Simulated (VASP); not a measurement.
Input of a VASP 6.6.1 run:

The input INCAR:

```
ALGO = Fast ; EDIFF = 1E-6
ENCUT = 520 ; GGA = PE
ISIF = 2 ; ISMEAR = 0
LASPH = T ; LCHARG = T
LELF = T ; LREAL = F
LVHAR = T ; LWAVE = F
NBANDS = 14 ; NELM = 80
PREC = Accurate ; SIGMA = 0.1
```

KPOINTS

```
k-points
0
Gamma
  18 18 18
```

POSCAR

```
VH2
1.0
    0.0000000000      2.1050041123      2.1050041123
    2.1050041123      0.0000000000      2.1050041123
    2.1050041123      2.1050041123      0.0000000000
V H
1 2
Direct
    0.0000000000      0.0000000000      0.0000000000
    0.7500000000      0.7500000000      0.7500000000
    0.2500000000      0.2500000000      0.2500000000
```

Potentials or basis: VASP PAW PBE potentials, release 64 (V_sv, H).

Run with:

```console
$ cat potpaw_PBE.64/V_sv/POTCAR potpaw_PBE.64/H/POTCAR > POTCAR
$ mpirun -np 1 vasp_std > vasp.out
```

Predict the pressure.

0.0 GPa.

Predict the band gap on the k mesh.

none (metal or under the smearing width).

The PBE single point behind this (3 atoms in its input) needed 21 s of wall time on one MPI rank of Intel Xeon 6975P-C (Granite Rapids). The host was shared with other jobs.
